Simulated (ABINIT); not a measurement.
Input of an ABINIT 10.8.3 (patched build) run:

File run.py:

```python
import json, os
import numpy as np
from ase.eos import EquationOfState
from ase.units import GPa
from ase.calculators.mixing import SumCalculator
from dftd3.ase import DFTD3
from ase.calculators.abinit import Abinit, AbinitProfile
from ase import Atoms

atoms = Atoms(['Mg', 'O'],
              cell=[[0.0, 2.0970013927, 2.0970013927], [2.0970013927, 0.0, 2.0970013927], [2.0970013927, 2.0970013927, 0.0]],
              scaled_positions=[[0.0, 0.0, 0.0], [0.5, 0.5, 0.5]],
              pbc=True)

profile = AbinitProfile(command='abinit', pp_paths=[os.path.abspath('pseudos')])
params = dict(
    pps='pawxml', xc='PBE',
    ecut=625.8619,
    pawecutdg=1224.5124,
    kptopt=1,
    ngkpt=[11, 11, 11],
    nshiftk=1,
    shiftk=[0.0, 0.0, 0.0],
    ixc=15,
    nband=12,
    occopt=3,
    tsmear=0.05,
    nstep=100,
    tolvrs=1e-09,
    prtwf=0,
    prtden=0,
)

cell0 = atoms.cell.copy()
volumes, energies = [], []
for i, x in enumerate([0.94, 0.96, 0.98, 1.0, 1.02, 1.04, 1.06]):
    atoms.set_cell(cell0 * x ** (1 / 3), scale_atoms=True)
    atoms.calc = SumCalculator([Abinit(profile=profile, directory=f'v{i}', **params), DFTD3(method='rpbe', damping='d3bj')])
    volumes.append(atoms.get_volume() / len(atoms))
    dft, disp = atoms.calc.mixer.calcs
    energies.append((dft.get_property('free_energy', atoms) + disp.get_property('energy', atoms)) / len(atoms))
    print(f'{x:5.2f} {volumes[-1]:10.5f} A^3/atom {energies[-1]:14.6f} eV/atom', flush=True)
    json.dump(dict(volumes=volumes, energies=energies), open('results.json', 'w'))
v0, e0, b0 = EquationOfState(volumes, energies, eos='murnaghan').fit()
print(f'V0 {v0:.4f} A^3/atom  E0 {e0:.6f} eV/atom  B0 {b0 / GPa:.2f} GPa')
```

Potentials or basis: JTH PAW PBE v2.0.

Run with:

```sh
$ python run.py
```

Q: Predict the equilibrium volume.

A: 8.46 Å³/atom (rough: see the caveat).

Q: Estimate the bulk modulus.

A: 203 GPa (rough).

Energy against volume, from the lowest point:
```tsv
volume (Å³/atom)	energy (meV/atom)
8.668	0.00
8.853	7.71
9.037	19.52
9.221	34.86
9.406	53.60
9.590	75.21
9.775	99.47
```

Caveat: pressures at fixed basis lie under the slope of the energies; the minimum lies near or beyond the end of the volumes run; the log and the count of SCF iterations are those of the last ABINIT call alone; the PAW data sets were made with another functional, which shifts forces and pressure a little.

The RPBE+D3(BJ) equation of state behind this (2 atoms in its input) took 1.7 min (wall time) on one thread of Arm Neoverse V2. The host was shared with other jobs, which can slow a run.
